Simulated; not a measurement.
Write the native input for the program that does the following.

| Quantity | Value |
| --- | --- |
| Task | single point |
| Functional | PBE |
| Potentials or basis | built-in PAW |
| Cutoff | 420 eV (not typed: the program's choice for these potentials) |
| k mesh | 5 × 5 × 6 |
| Occupations | fermi-dirac, width 0.05 eV |
| Spin | collinear spin, ferromagnetic start |
| Starting moments | [0.0, 3.0, 3.0, 3.0, 3.0, 3.0] μB |
| Fixed moment | 15 μB |

Crystal: YCo5.

```
Y Co
1.0
     4.94200    0.00000    0.00000
    -2.47100    4.27990    0.00000
     0.00000    0.00000    3.97600
Y Co
1 5
Cartesian
  0.0000 0.0000 0.0000
  -1.2355 2.1399 1.9880
  1.2355 2.1399 1.9880
  2.4710 0.0000 1.9880
  2.4710 1.4266 0.0000
  0.0000 2.8533 0.0000
```

The input as run:

input.yaml

```yaml
crystal:
  lattice:
    - [4.942, 0.0, 0.0]
    - [-2.471, 4.2798975455, 0.0]
    - [0.0, 0.0, 3.976]
  atoms:
    - { symbol: "Y", position: [0.0, 0.0, 0.0] }
    - { symbol: Co, position: [0.0, 0.5, 0.5], spin: 3.0 }
    - { symbol: Co, position: [0.5, 0.5, 0.5], spin: 3.0 }
    - { symbol: Co, position: [0.5, 0.0, 0.5], spin: 3.0 }
    - { symbol: Co, position: [0.6666666667, 0.3333333333, 0.0], spin: 3.0 }
    - { symbol: Co, position: [0.3333333333, 0.6666666667, 0.0], spin: 3.0 }
hamiltonian:
  xc: pbe
  pseudopotentials: { kind: paw }
magnetization:
  spin_polarized: true
  initial_magnetization: 15.0
  spin_locking: { lock_magnetization: hard }
kpoints:
  mp_grid: { grid: [5, 5, 6] }
scf:
  occupations: { method: fermi_dirac, width: 0.05 }
  lower_state_search: "off"
output:
  forces: true
  stress: true
  eigenvalues: true
```

Potentials or basis: built-in PAW.

Command:

```console
$ dft run input.yaml --threads 2 --pin off --max-ram 5632MiB --backend cpu --events-out ev --progress --plain --runs-dir out
```

It gave:

The pressure is 16.6 GPa, the net moment is 15.00 μB per cell and the absolute moment is 15.00 μB per cell. The site moments are Y +0.52; Co +2.56, +2.51 μB.

Caveat: the total moment is fixed, so each spin has its own Fermi level; the thresholds are loose for stress.

Run time: 12 s on 2 threads of Arm Neoverse V1 (shared host), peak memory 0.48 GiB.
